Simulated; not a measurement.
## CuPd (Skaergaardite): relaxation of cell and atoms with PBEsol+D3(BJ)

CuPd (Skaergaardite):

```
CELL_PARAMETERS angstrom
2.98800 0.00000 0.00000
0.00000 2.98800 0.00000
0.00000 0.00000 2.98800
ATOMIC_POSITIONS crystal
Pd 0.50000 0.50000 0.50000
Cu 0.00000 0.00000 0.00000
```

| Item | Value |
| --- | --- |
| Program | unnamed code |
| Task | relaxation of cell and atoms |
| Functional | PBEsol |
| Dispersion | D3(BJ) |
| Potentials or basis | built-in PAW |
| Cutoff | 420 eV (not typed: the program's choice for these potentials) |
| k mesh | 9 × 9 × 9 |
| Occupations | fermi-dirac, width 0.05 eV |
| Spin | no spin polarisation |

The relaxed volume is 12.50 Å³/atom. The relaxed cell is a = 2.924 Å, b = 2.924 Å, c = 2.924 Å, α = 90.00°, β = 90.00°, γ = 90.00° and the space group after relaxing (to 0.05 Å) is Pm-3m (No. 221). The energy gained by relaxing is 31.8 meV/atom, the ionic steps are 5 and the pressure after relaxing is 0.0 GPa. The band gap on the k mesh is none (metal or under the smearing width).

The path:
```csv
step,energy change (eV),largest force (eV/Å),volume (Å³)
1,0.0000,0.0000,26.68
2,-0.0646,0.0000,24.94
3,-0.0646,0.0000,25.01
4,-0.0646,0.0000,25.00
5,-0.0636,0.0000,25.00
```

Final structure:
```
CELL_PARAMETERS angstrom
2.92418 0.00000 0.00000
0.00000 2.92418 0.00000
0.00000 0.00000 2.92418
ATOMIC_POSITIONS crystal
Pd 0.50000 0.50000 0.50000
Cu 0.00000 0.00000 0.00000
```

Levels at points of the mesh, in eV from the Fermi level:
| k point | band 16 | band 17 | band 18 | band 19 | band 20 | band 21 | band 22 | band 23 |
| --- | --- | --- | --- | --- | --- | --- | --- | --- |
| (0.00, 0.00, 0.00) | -1.18 | -0.11 | -0.11 | -0.11 | 9.15 | 9.15 | 9.15 | 16.61 |

Wall time 2.5 s on 2 threads of Intel(R) Xeon(R) 6975P-C (Granite Rapids) (shared host), peak memory 0.35 GiB.

Caveat: the plane-wave basis is chosen anew once the cell has moved, so the energies of steps on either side of that aren't comparable; pairwise dispersion overbinds metals, which lowers pressure and volume; the PAW data sets come from PBE, with cores solved anew for the run's functional, which leaves a small shift of forces and pressure.
